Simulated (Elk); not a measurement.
# Momentum density of NbRh (P4/mmm)

```yaml
crystal:
  lattice:
    - [2.84200, 0.00000, 0.00000]
    - [0.00000, 2.84200, 0.00000]
    - [0.00000, 0.00000, 3.80900]
  atoms:
    - { symbol: Nb, position: [0.00000, 0.00000, 0.00000] }
    - { symbol: Rh, position: [0.50000, 0.50000, 0.50000] }
```

The conventional cell has a = 2.842 Å, b = 2.842 Å, c = 3.809 Å, α = 90.00°, β = 90.00°, γ = 90.00°. Around Nb (atom 1) lie 8 Rh at 2.77 Å and 4 Nb at 2.84 Å. Rh (atom 2) has 8 Nb at 2.77 Å and 4 Rh at 2.84 Å as nearest neighbours.

Unless marked otherwise, the numbers come from LDA, all-electron APW+lo in Elk 11.2.3 with local patches, scalar-relativistic. k mesh 10×10×8, Fermi-Dirac smearing of 0.027 eV, RKmax 7.5. Cell and positions are as listed in the database, not relaxed.

The momentum density of the 30 electrons in bands (cores left out) is summed up to 8 bohr⁻¹ and integrated over planes: J(p) = ∬ ρ(p) d²p⊥, in electrons a cell per bohr⁻¹, impulse approximation, no correlation correction.

Question: What are the directional profiles (Cartesian directions)?

Answer: 

```json
{"p (bohr⁻¹)": "0.00", "J[x]": "10.903", "J[z]": "10.300"}
{"p (bohr⁻¹)": "0.25", "J[x]": "10.151", "J[z]": "10.420"}
{"p (bohr⁻¹)": "0.50", "J[x]": "9.363", "J[z]": "9.625"}
{"p (bohr⁻¹)": "0.75", "J[x]": "8.152", "J[z]": "8.145"}
{"p (bohr⁻¹)": "1.00", "J[x]": "6.728", "J[z]": "6.560"}
{"p (bohr⁻¹)": "1.25", "J[x]": "5.222", "J[z]": "5.051"}
{"p (bohr⁻¹)": "1.50", "J[x]": "3.522", "J[z]": "3.533"}
{"p (bohr⁻¹)": "1.75", "J[x]": "2.235", "J[z]": "2.347"}
{"p (bohr⁻¹)": "2.00", "J[x]": "1.628", "J[z]": "1.758"}
{"p (bohr⁻¹)": "2.25", "J[x]": "1.274", "J[z]": "1.225"}
{"p (bohr⁻¹)": "2.50", "J[x]": "0.907", "J[z]": "0.778"}
{"p (bohr⁻¹)": "2.75", "J[x]": "0.597", "J[z]": "0.572"}
{"p (bohr⁻¹)": "3.00", "J[x]": "0.398", "J[z]": "0.453"}
{"p (bohr⁻¹)": "3.25", "J[x]": "0.328", "J[z]": "0.340"}
{"p (bohr⁻¹)": "3.50", "J[x]": "0.284", "J[z]": "0.261"}
{"p (bohr⁻¹)": "3.75", "J[x]": "0.229", "J[z]": "0.231"}
{"p (bohr⁻¹)": "4.00", "J[x]": "0.194", "J[z]": "0.200"}
```

Question: How many electrons have |p| along the first direction under 4 bohr⁻¹?

Answer: Twice the area under J[x] is 28.28 (the cutoff trims the planes, and the coarse grid in p adds an error of a per cent or so) of 30; the rest lies at higher momentum, in the tails that orthogonality to the cores and any tightly bound shells give, or beyond the cutoff.

Known limits: this read-out of Elk was held against a second program or published values on a few crystals only; momentum cutoff trims the tails of tight shells; anisotropy of a metal carries mesh noise.

Timing: the Elk run behind this (2 atoms in its input, one SCF iteration) took 1.8 min (wall time) on one thread of Arm Neoverse V1. Launch command: `OMP_NUM_THREADS=1 elk`. The host was shared with other jobs.
